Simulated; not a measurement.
# SrY2S4: a single-point run

Aim: the field gradients at the nuclei of SrY2S4, from a sound single-point run.

Computed with an electronic-structure code (DFT, PBE, plane-wave PAW, default files, scalar-relativistic, unless a step's input says otherwise).

### 1 The structure to begin with

The structure is tetragonal, space group I-42d (No. 122). The conventional cell has a = 5.984 Å, b = 5.984 Å, c = 5.968 Å, α = 90.00°, β = 90.00°, γ = 90.00°. Sr (site symmetry -4) has 8 S at 2.04 to 2.19 Å as nearest neighbours. Y (site symmetry 2) has 8 S at 1.92 to 2.21 Å as nearest neighbours. S (site symmetry 1) has 4 Y at 1.92 to 2.21 Å and 2 Sr at 2.04 to 2.19 Å as nearest neighbours.

Structure file:

```
Sr Y S
1.0
    -2.99182    2.99182    2.98414
     2.99182   -2.99182    2.98414
     2.99182    2.99182   -2.98414
Sr Y S
2 4 8
Direct
  0.25000 0.75000 0.50000
  0.50000 0.50000 0.00000
  0.37500 0.24519 0.37019
  0.75481 0.12500 0.12981
  0.87500 0.00481 0.62981
  0.99519 0.62500 0.87019
  0.98908 0.88810 0.24608
  0.63810 0.23908 0.74608
  0.25699 0.01092 0.89902
  0.64202 0.74301 0.75392
  0.49301 0.89202 0.25392
  0.10798 0.36190 0.60098
  0.76092 0.50699 0.39902
  0.11190 0.35798 0.10098
```

### 2 The calculation

Contents of input.yaml:

```yaml
crystal:
  lattice:
    - [-2.9918203, 2.9918203, 2.9841448]
    - [2.9918203, -2.9918203, 2.9841448]
    - [2.9918203, 2.9918203, -2.9841448]
  atoms:
    - { symbol: Sr, position: [0.25, 0.75, 0.5] }
    - { symbol: Sr, position: [0.5, 0.5, 0.0] }
    - { symbol: "Y", position: [0.375, 0.245187, 0.370187] }
    - { symbol: "Y", position: [0.754813, 0.125, 0.129813] }
    - { symbol: "Y", position: [0.875, 0.004813, 0.629813] }
    - { symbol: "Y", position: [0.995187, 0.625, 0.870187] }
    - { symbol: S, position: [0.989084, 0.888102, 0.246079] }
    - { symbol: S, position: [0.638102, 0.239084, 0.746079] }
    - { symbol: S, position: [0.256995, 0.010916, 0.899018] }
    - { symbol: S, position: [0.642023, 0.743005, 0.753921] }
    - { symbol: S, position: [0.493005, 0.892023, 0.253921] }
    - { symbol: S, position: [0.107977, 0.361898, 0.600982] }
    - { symbol: S, position: [0.760916, 0.506995, 0.399018] }
    - { symbol: S, position: [0.111898, 0.357977, 0.100982] }
kpoints:
  mp_grid: { grid: [5, 5, 5] }
scf:
  occupations: { method: fermi_dirac, width: 0.02 }
  max_iter: 80
hamiltonian:
  xc: pbe
  pseudopotentials: { kind: paw }
output:
  forces: true
  stress: true
  populations: true
  efg:
    quadrupole_moments_barn: { Sr: 0.305, S: -0.0694 }
    contact_densities: true
```

Launch:

```sh
$ dft run input.yaml --threads 1 --pin off --max-ram 2560MiB --backend cpu --events-out ev --progress --plain --runs-dir out
```

What happens when this is run?

The program finished normally, with warnings (gradients without spin orbit). It gives a pressure of 598 GPa and a largest force of 8.9 eV/Å, which is large; a structure far from rest gives such values too, whatever the setting.

All distances are much too short, so cores begin to overlap. The shortest distance in the input is 1.92 Å, between atoms 5 (Y) and 10 (S).

Fix: use the intended lattice or bond lengths.

Cost: of two timed runs behind this (inputs of 14 atoms), the shorter took 22 s of wall time and the longer 52 s, on one thread of Intel Xeon Platinum 8259CL (Skylake/Cascade Lake). The hosts were shared with other jobs. The program was a development build.
